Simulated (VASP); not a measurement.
# PbI₂: restarted molecular dynamics, 2 variants

PbI₂, P-3m1 (no. 164), 12 atoms in the cell. PBE, molecular dynamics; PAW potentials Pb, I (PBE set).

| Restart from | Temperature at the end (K) | The same without a restart (K) | Potential energy at the end (eV/atom) | The same without a restart (eV/atom) | Electronic steps in the first step after the restart | Time (s) |
|---|---|---|---|---|---|---|
| CONTCAR with velocities, WAVECAR read | 320.0 | 320.0 | -2.75528 | -2.75528 | 4 | 215 |
| CONTCAR with velocities, no WAVECAR | 320.0 | 320.0 | -2.75528 | -2.75528 | 17 | 213 |

Limits: 240 fs of 12 atoms are too short for converged averages.

## Input of the first row

INCAR.step1:
```
  GGA = PE
  PREC = Normal
  ENCUT = 200
  EDIFF = 1E-6
  NELMIN = 4
  NELM = 60
  ALGO = Normal
  LREAL = Auto
  LASPH = T
  ISMEAR = 0
  SIGMA = 0.05
  ISYM = 0
  LWAVE = T
  LCHARG = F
  IBRION = 0
  NSW = 30
  POTIM = 4.0
  TEBEG = 1000
  ISIF = 2
  RANDOM_SEED = 775972 0 0
  MDALGO = 2
  SMASS = -3
  KPAR = 2
```

INCAR.step2, as INCAR.step1 but for:
```
- LWAVE = T
+ LWAVE = F
```

KPOINTS:
```
k-points
0
Monkhorst-Pack
  1 2 2
```

POSCAR.step1:
```
PbI2
1.0
    9.1100000000      0.0000000000      0.0000000000
    0.0000000000      7.8894914284      0.0000000000
    0.0000000000      0.0000000000      6.9770000000
Pb I
4 8
Direct
    0.0000000000      0.0000000000      0.0000000000
    0.5000000000      0.0000000000      0.0000000000
    0.2500000000      0.5000000000      0.0000000000
    0.7500000000      0.5000000000      0.0000000000
    0.2500000000      0.1666666666      0.7350000000
    0.7500000000      0.1666666666      0.7350000000
    0.0000000001      0.6666666666      0.7350000000
    0.5000000000      0.6666666666      0.7350000000
    0.0000000000      0.3333333334      0.2650000000
    0.5000000000      0.3333333334      0.2650000000
    0.2499999999      0.8333333333      0.2650000000
    0.7499999999      0.8333333333      0.2650000000
```

Commands (each step's output is kept before the next begins):
```
cat potpaw_PBE.64/Pb/POTCAR potpaw_PBE.64/I/POTCAR > POTCAR
cp INCAR.step1 INCAR
cp POSCAR.step1 POSCAR
mpirun -np 2 vasp_std > vasp.out
cp CONTCAR POSCAR
cp INCAR.step2 INCAR
mpirun -np 2 vasp_std > vasp.out
```

Changes of the last row against the first:
```
(step 1)
- LWAVE = True
+ LWAVE = False
```

VASP 6.6.1 took 215 s on 2 cores (AMD EPYC 7R13 (Zen 3)), a shared host.
